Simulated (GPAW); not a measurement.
# MnRh (Pm-3m) in GPAW: notebook, part 2 of 2

GPAW 26.7.0.

**6. Band structure, PBEsol+U, collinear spin, ferromagnetic start**

The input, run.py:

```python
from ase import Atoms
from ase.dft.bandgap import bandgap
from ase.io import write
from ase.units import GPa
from gpaw import GPAW, PW, setup_paths

setup_paths.insert(0, '.')

atoms = Atoms(['Rh', 'Mn'],
              cell=[[3.044, 0.0, 0.0],
                    [0.0, 3.044, 0.0],
                    [0.0, 0.0, 3.044]],
              scaled_positions=[[0.5, 0.5, 0.5],
                                [0.0, 0.0, 0.0]],
              pbc=True)
atoms.set_initial_magnetic_moments([0.6, 4.0])

calc = GPAW(mode=PW(600),
            xc='PBEsol',
            kpts={'size': (9, 9, 9), 'gamma': True},
            occupations={'name': 'fermi-dirac', 'width': 0.05},
            setups={'Mn': ':d,4.0'},
            nbands=28,
            convergence={'density': 1e-05, 'energy': 1e-05},
            maxiter=150,
            txt='gpaw.txt')
atoms.calc = calc
energy = atoms.get_potential_energy()
forces = atoms.get_forces()
stress = atoms.get_stress()
calc.write('gs.gpw')
write('result.traj', atoms)
print(f'Energy: {energy:.6f} eV')
print('Forces (eV/A):')
print(forces.round(4))
print('Stress (GPa):', (stress / GPa).round(3))
print('Moments:', calc.get_magnetic_moments().round(3))
print('Fermi level:', round(calc.get_fermi_level(), 4), 'eV')
print(f'Gap: {bandgap(calc)[0]:.4f} eV, direct: {bandgap(calc, direct=True)[0]:.4f} eV')

path = atoms.cell.bandpath('GXMGRX,MR', npoints=60, eps=1e-4)
bs_calc = calc.fixed_density(kpts=path, symmetry='off', nbands=39,
                             convergence={'bands': 'CBM+6.0', 'eigenstates': 1e-6}, txt='bands.txt')
bs = bs_calc.band_structure()
bs.write('bs.json')
print(f'Gap on the path: {bandgap(bs_calc)[0]:.4f} eV')
```

Potentials or basis: PAW data sets generated in the run's folder for this functional, pw.

Launch:

```sh
$ gpaw-setup -f PBEsol Mn Rh
$ OMP_NUM_THREADS=1 python run.py
```

gpaw.txt:

```text
__  _  _
 | _ |_)|_||  |
 |__||  | ||/\| - 26.7.0

Input parameters:
  mode=PW(ecut=600.0),
  convergence={'density': 1e-05, 'energy': 1e-05},
  kpts=MonkhorstPack(size=(9, 9, 9), gamma=True),
  maxiter=150,
  nbands=28,
  occupations=Occupations(name='fermi-dirac', width=0.05),
  setups={'Mn': ':d,4.0'},
  xc=XC(name='PBEsol')

Diagonalizing LCAO Hamiltonian
Converting LCAO to pw mode
   .------.
  /|      |
 * |      |
 | |  Rh  |
 | .------.
 |/      /
 Mn-----*

Atoms  # Å, Bohr magnetons
|   | symbol |        x |        y |        z |    initial magnetic moments |
|---|--------|----------|----------|----------|-----------------------------|
| 0 |     Rh | 1.522000 | 1.522000 | 1.522000 | ( 0.0000,  0.0000,  0.6000) |
| 1 |     Mn | 0.000000 | 0.000000 | 0.000000 | ( 0.0000,  0.0000,  4.0000) |

[... 227 lines left out ...]

Total magnetic moment: (0.000000, 0.000000, 4.494627)

Local magnetic moments
|        x |        y |        z |
|----------|----------|----------|
| 0.000000 | 0.000000 | 0.103656 |  # Rh   0
| 0.000000 | 0.000000 | 4.182118 |  # Mn   1

Fermi level: 9.399
Eigenvalues  # (at kpt = [0.000, 0.000, 0.000])
| band index |      eig [eV] | occ [0-1] |      eig [eV] | occ [0-1] |
|------------|---------------|-----------|---------------|-----------|
|          0 |       -71.057 |     1.000 |       -66.419 |     1.000 |
|        ... |               |           |               |           |
|          6 |       -36.253 |     1.000 |       -35.373 |     1.000 |
|          7 |         1.454 |     1.000 |         2.051 |     1.000 |
|          8 |         3.324 |     1.000 |         5.549 |     1.000 |
|          9 |         3.324 |     1.000 |         5.549 |     1.000 |
|         10 |         5.450 |     1.000 |         8.487 |     1.000 |
|         11 |         5.450 |     1.000 |         8.487 |     1.000 |
[... 8 lines left out ...]
|         20 |        17.872 |     0.000 |        18.615 |     0.000 |
|         21 |        24.659 |     0.000 |        27.239 |     0.000 |
|        ... |               |           |               |           |
|         27 |        36.620 |     0.000 |        37.196 |     0.000 |

No gap
No difference between direct/indirect transitions

Forces  # eV/Ang
|        x |        y |        z |
|----------|----------|----------|
| -0.00000 | -0.00000 | -0.00000 |  # Rh   0
| -0.00000 | -0.00000 | -0.00000 |  # Mn   1

Stress tensor  # eV/Ang^3
|         x |         y |         z |
|-----------|-----------|-----------|
| -0.044490 |  0.000000 |  0.000000 |
|  0.000000 | -0.044490 |  0.000000 |
|  0.000000 |  0.000000 | -0.044490 |

# Writing to gs.gpw (mode='')
```

stdout:

```text
Energy: -17.226986 eV
Forces (eV/A):
[[-0. -0. -0.]
 [-0. -0. -0.]]
Stress (GPa): [-7.128 -7.128 -7.128  0.     0.     0.   ]
Moments: [0.104 4.182]
Fermi level: 9.399 eV
Gap: 0.0000 eV, direct: 0.0000 eV
Gap on the path: 0.0000 eV
```

Results:

```yaml
Free_energy: -17.2377 eV
Pressure: 7.1 GPa
Band_gap_along_the_path: none (metal or under the smearing width)
Net_moment: 4.49 μB per cell
Site_moments: Rh +0.10; Mn +4.18 μB
```

Levels at the corners of the path, in eV from the Fermi level:
Spin up:
```csv
point,band 15,band 16,band 17,band 18,band 19
Γ,-1.75,0.14,0.14,0.14,8.47
X,-1.74,-1.74,-1.45,-0.49,1.42
M,0.13,0.13,0.27,0.41,0.41
Γ,-1.75,0.14,0.14,0.14,8.47
R,-3.25,0.34,0.34,7.53,7.59
X,-1.74,-1.74,-1.45,-0.49,1.42
M,0.13,0.13,0.27,0.41,0.41
R,-3.25,0.34,0.34,7.53,7.59
```
Spin down:
| point | band 10 | band 11 | band 12 | band 13 | band 14 | band 15 | band 16 | band 17 |
| --- | --- | --- | --- | --- | --- | --- | --- | --- |
| Γ | -3.85 | -0.91 | -0.91 | -0.91 | 3.51 | 3.51 | 4.95 | 4.95 |
| X | -2.85 | -1.66 | -1.66 | -0.47 | 1.69 | 1.91 | 3.06 | 3.06 |
| M | -2.13 | -2.13 | 0.46 | 0.98 | 0.98 | 2.04 | 3.96 | 5.10 |
| Γ | -3.85 | -0.91 | -0.91 | -0.91 | 3.51 | 3.51 | 4.95 | 4.95 |
| R | -3.47 | 0.53 | 0.53 | 0.73 | 0.73 | 0.73 | 5.31 | 5.31 |
| X | -2.85 | -1.66 | -1.66 | -0.47 | 1.69 | 1.91 | 3.06 | 3.06 |
| M | -2.13 | -2.13 | 0.46 | 0.98 | 0.98 | 2.04 | 3.96 | 5.10 |
| R | -3.47 | 0.53 | 0.53 | 0.73 | 0.73 | 0.73 | 5.31 | 5.31 |

Caveat: the U is typed as a test and isn't derived for this compound.

**7. Summary**

| level | U | pressure (GPa) | moment (μB) |
| --- | --- | --- | --- |
| PBEsol | - | -8.6 | 4.07 |
| PBEsol+U | Mn d U = 1 eV | -5.4 | 4.10 |
| PBEsol+U | Mn d U = 2 eV | -1.2 | 4.16 |
| PBEsol+U | Mn d U = 3 eV | 3.3 | 4.30 |
| PBEsol+U | Mn d U = 4 eV | 7.1 | 4.49 |

Alike in all rows: task band structure; potentials or basis PAW data sets generated in the run's folder for this functional, pw; spin collinear, ferromagnetic start; cell as given; k mesh 9 × 9 × 9; cutoff (eV) 600; smearing fermi-dirac 0.05 eV.

The pressure there spans -8.6 GPa (PBEsol) to 7.1 GPa (PBEsol+U); a positive pressure means that this level wants a larger cell, a negative one a smaller.

Caveats: the U is typed as a test and isn't derived for this compound (some runs).

Total energies depend on the potentials used, so only differences within one code and one set of settings carry meaning.
